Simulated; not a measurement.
**Field gradients of La₂Ti₂O₇ from run to run**

Cell of run 1: a computed structure from the Materials Project (it need not be an observed phase), atoms as given.

```cif
data_La2Ti2O7
_symmetry_space_group_name_H-M 'Fd-3m:1'
_symmetry_Int_Tables_number 227
_cell_length_a 10.4870
_cell_length_b 10.4870
_cell_length_c 10.4870
_cell_angle_alpha 90.000
_cell_angle_beta 90.000
_cell_angle_gamma 90.000
loop_
_atom_site_label
_atom_site_type_symbol
_atom_site_symmetry_multiplicity
_atom_site_Wyckoff_symbol
_atom_site_fract_x
_atom_site_fract_y
_atom_site_fract_z
La La 16 d 0.3750 0.3750 0.6250
Ti Ti 16 c 0.3750 0.3750 0.1250
O9 O 8 b 0.2500 0.2500 0.7500
O11 O 48 f 0.7500 0.5522 0.2500
```

One atom of each set is listed; the run and its k-mesh use a cell of 22 atoms with edges of 7.42, 7.42, 7.42 Å.

All runs are DFT with the program (plane waves and PAW, scalar-relativistic unless spin–orbit coupling is named, Γ-centred meshes, Fermi–Dirac smearing where given) in this cell.

Run 1: PBE, atoms as given; 420 eV, 4×4×4 k-points, smearing 0.02 eV.
Run 2: r2SCAN, atoms as given; 500 eV, 4×4×4 k-points, smearing 0.02 eV.
Run 3: PBE with spin–orbit coupling, atoms as given; 420 eV, 4×4×4 k-points, smearing 0.02 eV.

```
run   La V_zz (η)  Ti V_zz (η)  O11 V_zz (η)
  1  -20.3 (0.00)  2.13 (0.00)  -1.05 (0.63)
  2             ?            ?             ?
  3  -20.3 (0.00)  2.13 (0.00)  -1.05 (0.63)
```

V_zz in 10²¹ V/m²; 3 of the 4 sets of like atoms are followed.

(1) Estimate the row of run 2.

Results:

(1) La: -20.2 (0.00); Ti: 2.08 (0.00); O11: -1.22 (0.75). It lies nearest to run 1, from whose tensors on these sites it differs by 0.21 at most (largest principal value of the difference, on O11). Taken one at a time, the functional (r2SCAN with its higher cutoff) moves the tensors on these sites by up to 0.21 (largest principal value of the change, on O11), spin–orbit coupling by 0.09 (La).

Run times: 3 timed runs behind this (inputs of 22 atoms) took 29 s to 5.9 min of wall time each, on one thread of Arm Neoverse V2. Launch command: `dft run input.yaml --threads 1 --pin off --max-ram 2560MiB --backend cpu --events-out ev --progress --plain --runs-dir out`. The hosts were shared, so the times are rough. The program was a development build.
